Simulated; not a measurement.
LaTe:

```
CELL_PARAMETERS angstrom
0.00000 3.21800 3.21800
3.21800 0.00000 3.21800
3.21800 3.21800 0.00000
ATOMIC_POSITIONS crystal
La 0.00000 0.00000 0.00000
Te 0.50000 0.50000 0.50000
```

* Program: an electronic-structure code
* Task: relaxation of cell and atoms
* Functional: PBEsol
* Potentials or basis: built-in PAW
* Cutoff: 420 eV (not typed: the program's choice for these potentials)
* k mesh: 7 × 7 × 7
* Occupations: fermi-dirac, width 0.05 eV
* Spin: no spin polarisation

At the start: volume 33.32 Å³/atom.

Q: Where does the relaxation end?

A: It ends after 4 steps and the volume is 32.66 Å³/atom (-2.0 %); space group Fm-3m (No. 225, to 0.05 Å).

Step by step:
```
step  energy change (eV)  largest force (eV/Å)  volume (Å³)
   1              0.0000                0.0000        66.65
   2             -0.0023                0.0000        64.27
   3             -0.0054                0.0000        65.32
   4             -0.0053                0.0000        65.32
```

Final structure:
```
La Te
1.0
     0.00000    3.19652    3.19652
     3.19652    0.00000    3.19652
     3.19652    3.19652    0.00000
La Te
1 1
Direct
  0.00000 0.00000 0.00000
  0.50000 0.50000 0.50000
```

Caveat: the plane-wave basis is chosen anew once the cell has moved, so the energies of steps on either side of that aren't comparable; the PAW data sets come from PBE, with cores solved anew for the run's functional, which leaves a small shift of forces and pressure.

Timing: the PBEsol cell relaxation behind this (2 atoms in its input) took 4.5 s of wall time on 2 threads of AMD EPYC 7R43 (Zen 3), with a peak memory of 0.43 GiB. Launch command: `dft run input.yaml --threads 2 --pin off --max-ram 5632MiB --backend cpu --events-out ev --progress --plain --runs-dir out`. The host was shared, and the program was a development build.
